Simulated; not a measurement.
# TiW under strain

All numbers below come from an electronic-structure code, DFT PBE, scalar-relativistic, plane waves, PAW. (420 eV cutoff, 14×10×10 k-mesh, Gaussian smearing of 0.10 eV, no spin polarisation)

The relaxed crystal:

```yaml
crystal:
  lattice:
    - [3.17939, 0.00000, 0.00000]
    - [0.00000, 4.54088, 0.00000]
    - [0.00000, 0.00000, 4.48170]
  atoms:
    - { symbol: Ti, position: [0.00000, 0.00000, 0.00000] }
    - { symbol: Ti, position: [0.50000, 0.50000, 0.00000] }
    - { symbol: W, position: [0.50000, 0.00000, 0.50000] }
    - { symbol: W, position: [0.00000, 0.50000, 0.50000] }
```

Deformation: biaxial strain in the a-b plane, with the length and tilt of c and the atoms relaxed, all within the symmetry that the strain leaves. Energies are extrapolated to zero smearing. Stress is positive in compression, on the Cartesian axes of the cell above. On this cell's mesh the reference holds a stress of up to 0.25 GPa.

Spin–orbit coupling is left out, which can shift energies with elements as heavy as these.

| strain (%) | ΔE (meV/atom) | a (Å) | b (Å) | c (Å) | σxx (GPa) | σyy (GPa) | σzz (GPa) |
| --- | --- | --- | --- | --- | --- | --- | --- |
| -4.5 | 73.8 | 3.036 | 4.337 | 4.701 | 15.46 | 18.38 | -0.01 |
| -3.0 | 31.7 | 3.084 | 4.405 | 4.626 | 9.98 | 11.36 | 0.00 |
| -1.5 | 8.1 | 3.132 | 4.473 | 4.554 | 4.71 | 5.36 | -0.01 |
| +0.0 | 0.0 | 3.179 | 4.541 | 4.482 | 0.16 | 0.25 | -0.17 |
| +1.5 | 5.2 | 3.227 | 4.609 | 4.404 | -3.69 | -3.77 | 0.00 |
| +3.0 | 20.7 | 3.275 | 4.677 | 4.323 | -6.71 | -6.76 | -0.01 |
| +4.5 | 45.2 | 3.322 | 4.745 | 4.253 | -9.51 | -9.98 | -0.01 |

Wall-clock times with 4 atoms in the input, where recorded: PBE single point, 12 s; PBE cell relaxation (6 runs), 56 to 74 s each. They ran on one thread (processor not recorded). This isn't a like-for-like benchmark. The program was a development build.
